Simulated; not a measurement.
SiF4 on a (100) slab of Ir (Fm-3m (No. 225)), 4 planes, outer planes Ir (top) and Ir (bottom), 1 a cell of 29.5 Å², relaxed and still whole (its atoms last):

```yaml
crystal:
  lattice:
    - [5.43132, 0.00000, 0.00000]
    - [0.00000, 5.43132, 0.00000]
    - [0.00000, 0.00000, 26.07308]
  atoms:
    - { symbol: Ir, position: [0.25000, 0.25000, 0.30683] }
    - { symbol: Ir, position: [0.25000, 0.75000, 0.30683] }
    - { symbol: Ir, position: [0.75000, 0.25000, 0.30683] }
    - { symbol: Ir, position: [0.75000, 0.75000, 0.30683] }
    - { symbol: Ir, position: [0.50000, 0.50000, 0.38048] }
    - { symbol: Ir, position: [0.50000, 0.00000, 0.38048] }
    - { symbol: Ir, position: [0.00000, 0.50000, 0.38048] }
    - { symbol: Ir, position: [0.00000, 0.00000, 0.38048] }
    - { symbol: Ir, position: [0.75012, 0.74999, 0.45490] }
    - { symbol: Ir, position: [0.74995, 0.25009, 0.45488] }
    - { symbol: Ir, position: [0.25006, 0.75004, 0.45495] }
    - { symbol: Ir, position: [0.25043, 0.24998, 0.45494] }
    - { symbol: Ir, position: [0.99985, 0.99989, 0.52574] }
    - { symbol: Ir, position: [0.99965, 0.49999, 0.52567] }
    - { symbol: Ir, position: [0.50023, 0.00000, 0.52581] }
    - { symbol: Ir, position: [0.50040, 0.49997, 0.52584] }
    - { symbol: Si, position: [0.93904, 0.74239, 0.67336] }
    - { symbol: F, position: [0.10498, 0.53336, 0.64969] }
    - { symbol: F, position: [0.02007, 0.00264, 0.65237] }
    - { symbol: F, position: [0.97097, 0.74058, 0.73350] }
    - { symbol: F, position: [0.65975, 0.69510, 0.65975] }
```

Method: DFT PBE+D3(BJ), scalar-relativistic, plane waves, PAW. Plane waves to 420 eV, a k mesh through Γ of 4×4×1 on the computed 21-atom cell and Gaussian smearing (0.10 eV); no spin polarisation. The cell repeats along c with a dipole correction in the vacuum.

It binds with 0.34 eV a molecule against the clean slab and the free molecule (no zero-point or thermal terms); its shortest contact is F–Ir 3.29 Å. Take first-order desorption with no barrier to adsorption, no reaction on the face and an assumed prefactor of 10^13 s⁻¹.

Task: How long does a molecule stay at 473 K?

Result: τ = ν⁻¹·exp(E/k_BT) with k_BT = 0.0408 eV: E/k_BT = 8.3, so τ ≈ 4×10^-10 s. At about one hit a site a second (10⁻⁶ mbar) the coverage is near τ × 1 s⁻¹, so a layer needs more than atmospheric pressure.

Task: Where does its peak lie in a desorption experiment heated at 5 K/s?

Result: The peak obeys E/(k_B·T_p²) = (ν/β)·exp(−E/k_BT_p). Solving gives T_p ≈ 132 K (E/k_BT_p = 29.8). An error of 0.1 eV in E moves it by about 39 K, and larger molecules have larger prefactors, which lowers it.

Task: Is this physisorption or chemisorption?

Result: The tightest contact, Si–Ir 4.08 Å, is 1.62 times the sum of covalent radii, and deformation and lateral interaction add up to -0.04 eV; about 0.01 e cross the plane between them. This is physisorption.

Spin polarisation was left out, and a magnetic state may lie lower.

Wall-clock times, where recorded: PBE+D3(BJ) cell relaxation, 1.9 s on 4 threads; PBE+D3(BJ) single point (3 runs, 5 to 21 atoms), 3.7 to 24 s each on 4 threads; PBE+D3(BJ) relaxation (4 runs, 5 to 21 atoms), 36 s to 6.4 min each on 1 to 4 threads. They ran on various Arm Neoverse and Intel Xeon processors (where recorded). Launch command of the longest: `dft run input.yaml --threads 4 --pin off --max-ram 10240MiB --backend cpu --events-out ev --progress --plain --runs-dir out`. The times give a sense of scale, and aren't a controlled comparison. Some hosts were shared, so the times are rough. The program was a development build.
